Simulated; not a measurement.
**Pb: the effect of functional**

Crystal: Pb.

```
Pb
1.0
    -1.99277    1.99277    1.99277
     1.99277   -1.99277    1.99277
     1.99277    1.99277   -1.99277
Pb
1
Direct
  0.00000 0.00000 0.00000
```

This isn't the form of Pb at room conditions, which is fcc.

The cell isn't the ideal one: volume scaled by 1.02.

Alike in all runs:

```yaml
Program: an electronic-structure code
Task: single point
Potentials_or_basis: all-electron LAPW, scalar-relativistic
Cutoff: 160 eV (chosen from the basis error)
Basis_error_allowed: 0.001 eV/atom
k_mesh: 9 × 9 × 9
Occupations: fermi-dirac, width 0.05 eV
Spin: no spin polarisation
```

```csv
functional,pressure (GPa)
LDA,-4.0
PBEsol,?
r2SCAN,-1.2
```

What does the run with functional PBEsol give?

Pressure -2.6 GPa.

Runs at the PBE level aren't shown here.

Wall time of the runs: LDA single point, 3 s; PBEsol single point, 3.1 s; r2SCAN single point, 4.6 s. They ran on one thread of Arm Neoverse V2. Each time covers all that its run computed. The hosts were shared, and the program was a development build.
